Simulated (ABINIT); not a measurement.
Crystal: TiSi.

```
CELL_PARAMETERS angstrom
3.79895 0.00000 0.00000
0.00000 1.80670 2.13948
0.00000 -1.80670 2.13948
ATOMIC_POSITIONS crystal
Ti 0.00000 0.04484 0.04484
Si 0.50000 0.55666 0.55666
```

The cell comes from a database or a generator and needn't be the stable form of this composition.

| Property | Result |
| --- | --- |
| Program | ABINIT 10.8.3 (patched build) |
| Task | relaxation of cell and atoms |
| Functional | PBE |
| Dispersion | D2 |
| Potentials or basis | JTH PAW PBE v2.0 |
| Cutoff | 408 eV |
| k mesh | 7 × 10 × 10 |
| Occupations | fermi-dirac, width 0.05 eV |
| Spin | no spin polarisation |

At the start: pressure -2.4 GPa; volume 14.68 Å³/atom.

Q: Where does the relaxation end?

A: Over 6 steps the energy falls by 2.6 meV/atom and the volume is 14.39 Å³/atom (-2.0 %); space group Cmmm (No. 65, to 0.05 Å).

The path:
| step | energy change (eV) | largest force (eV/Å) | pressure (GPa) | volume (Å³) |
| --- | --- | --- | --- | --- |
| 1 | 0.0000 | 0.0262 | -2.40 | 29.37 |
| 2 | -0.0027 | 0.0283 | -1.48 | 29.15 |
| 3 | -0.0046 | 0.0262 | 0.04 | 28.81 |
| 4 | -0.0049 | 0.0216 | 0.12 | 28.78 |
| 5 | -0.0053 | 0.0012 | 0.05 | 28.76 |
| 6 | -0.0053 | 0.0008 | 0.00 | 28.78 |

Final structure:
```
Ti Si
1.0
     3.78582    0.00000    0.00000
     0.00000    1.79392    2.11872
     0.00000   -1.79392    2.11872
Ti Si
1 1
Direct
  0.00000 0.05098 0.05098
  0.50000 0.55052 0.55052
```

Caveat: pairwise dispersion overbinds metals, which lowers pressure and volume.

The PBE+D2 cell relaxation behind this (2 atoms in its input) took 3.4 min of wall time on one thread of Arm Neoverse V1. The command was `abinit run.abi > log 2>&1`. The host was shared with other jobs.
